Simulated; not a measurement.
# ZrO2: the effect of Hubbard term

Crystal: ZrO2.

```
CELL_PARAMETERS angstrom
4.86771 0.00000 0.00000
0.00000 4.86771 0.00000
0.00000 0.00000 3.25880
ATOMIC_POSITIONS crystal
Zr 0.50000 0.50000 0.50000
Zr 0.00000 0.00000 0.00000
O 0.30560 0.69440 0.00000
O 0.80560 0.80560 0.50000
O 0.19440 0.19440 0.50000
O 0.69440 0.30560 0.00000
```

Measurements of this composition are mostly on another form, of space group No. 14.

Alike in all runs:

- Program: an electronic-structure code
- Task: density of states
- Functional: PBEsol
- Potentials or basis: built-in PAW
- Cutoff: 420 eV (not typed: the program's choice for these potentials)
- k mesh: 5 × 5 × 6
- Occupations: fermi-dirac, width 0.05 eV
- Spin: no spin polarisation
- Hubbard projectors: ortho-atomic (the default)
- Double counting: fll (the default)

| Hubbard term | gap on the mesh (eV) | pressure (GPa) |
| --- | --- | --- |
| none | 3.55 | -2.8 |
| Zr d U = 2 eV | 3.85 | -0.8 |
| Zr d U = 3 eV | 4.00 | 0.3 |
| Zr d U = 4 eV | 4.16 | 1.5 |
| Zr d U = 5 eV | 4.32 | 2.7 |
| Zr d U = 6 eV | 4.46 | 3.9 |
| Zr d U = 8 eV | ? | ? |

Question: What does the run with Hubbard term Zr d U = 8 eV give?

Answer: gap on the mesh 4.70 eV; pressure 6.7 GPa.

Worked out: A straight line through the other rows of the gap on the mesh, of slope 0.153 eV per eV, extrapolates to 4.77 eV, against the run's 4.70. A parabola through the other rows of the pressure, of slope 1.38 GPa per eV there, extrapolates to 6.6 GPa, against the run's 6.7.

Caveats: odd divisions of the mesh miss points on the zone boundary, where band edges often lie, so the gap on the mesh can be too wide; the PAW data sets come from PBE, with cores solved anew for the run's functional, which leaves a small shift of forces and pressure.

A k mesh can miss the band edges.

A gap of «none» marks a metal or a gap under the smearing width.

Runs at the PBE level aren't shown here.

Timing: 7 timed runs behind this (inputs of 6 atoms) took 4.1 to 5.8 s of wall time each (median 5.3 s), on 2 threads of Arm Neoverse V2. Launch command: `dft run input.yaml --threads 2 --pin off --max-ram 5632MiB --backend cpu --events-out ev --progress --plain --runs-dir out`. The hosts were shared, and the program was a development build.
